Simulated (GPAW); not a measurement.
The system is AlP.

```
P Al
1.0
     0.00000    2.72550    2.72550
     2.72550    0.00000    2.72550
     2.72550    2.72550    0.00000
P Al
1 1
Cartesian
  4.0882 4.0882 4.0882
  0.0000 0.0000 0.0000
```

Base run:

```yaml
Program: GPAW 26.7.0
Functional: AM05
Potentials_or_basis: PAW data sets generated in the run's folder for this functional
Cutoff: 600 eV
Basis: pw
k_mesh: 8 × 8 × 8
Occupations: fermi-dirac, width 0.05 eV
Spin: no spin polarisation
```

Its results: band gap on the k mesh 1.49 eV, indirect (least direct gap 3.31 eV); pressure 1.4 GPa.

Question: The run is repeated on the same cell with these changes: functional from AM05 to PW91. What comes out?

Answer: Band gap on the k mesh 1.58 eV, indirect (least direct gap 3.33 eV); pressure 2.7 GPa.

PW91 binds less tightly than AM05, so the same cell stands under more pressure.

A k mesh can miss the band edges.

Wall time of the runs with 2 atoms in the input: AM05 single point, 14 s; PW91 single point, 14 s. They ran on one thread of Arm Neoverse V1. This isn't a like-for-like benchmark. The hosts were shared with other jobs.
